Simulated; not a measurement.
How much do the gradients of KTaF₆ depend on the method?

Cell: a computed structure from the Materials Project (it need not be an observed phase).

Space group P-4c2 (No. 116); a = 5.2887, c = 9.9723 Å.

```csv
site,Wyckoff,site symmetry,x,y,z
K,2c,-4..,0.0000,0.0000,0.0000
Ta,2b,2.22,0.5000,0.5000,0.2500
F5,4e,..2,0.2418,0.2418,0.2500
F9,8j,1,0.3072,0.6724,0.1141
```

One atom of each set is listed.

First run. All values are calculated (DFT, PBE, plane waves and PAW, scalar-relativistic, 420 eV cutoff, Γ-centred 4×4×2 k-points, Fermi–Dirac smearing 0.02 eV), not measured.

```
site  V_zz (10²¹ V/m²)     η
   K              0.42  0.00
  Ta             -1.87  0.39
  F5              4.26  0.47
  F9              4.81  0.07
```

Second run. The same atoms and settings, except that the functional is r2SCAN and the cutoff is 500 eV.

**Question.** Given the first result, estimate the second.

**Answer.** 

```csv
site,V_zz,η,change of V_zz
K,0.48,0.00,+0.06
Ta,-1.82,0.19,+0.05
F5,4.47,0.46,+0.21
F9,4.96,0.07,+0.15
```

The largest change of V_zz is on F5, from 4.26 to 4.47. In per cent, |V_zz| changes by -3 on Ta, +3 to +5 on F (all sites that start above 0.5). Where |V_zz| stays above 0.1, η moves most on Ta, from 0.39 to 0.19.

Without spin–orbit coupling the gradients at and beside Ta can be off by some per cent, at some sites by more. With these PAW files V_zz is typically within 2 to 3 % of all-electron values, but misses above 10 % occur on Ta.
For the second run: The largest force is 0.6 eV/Å, so the atoms aren't at the calculated equilibrium and relaxing them would move these values.

Of two timed runs behind this (inputs of 16 atoms), the shorter took 24 s of wall time and the longer 42 s, on one thread of Intel Xeon Platinum 8375C (Ice Lake). Launch command: `dft run input.yaml --threads 1 --pin off --max-ram 2560MiB --backend cpu --events-out ev --progress --plain --runs-dir out`. The hosts were shared, and the program was a development build.
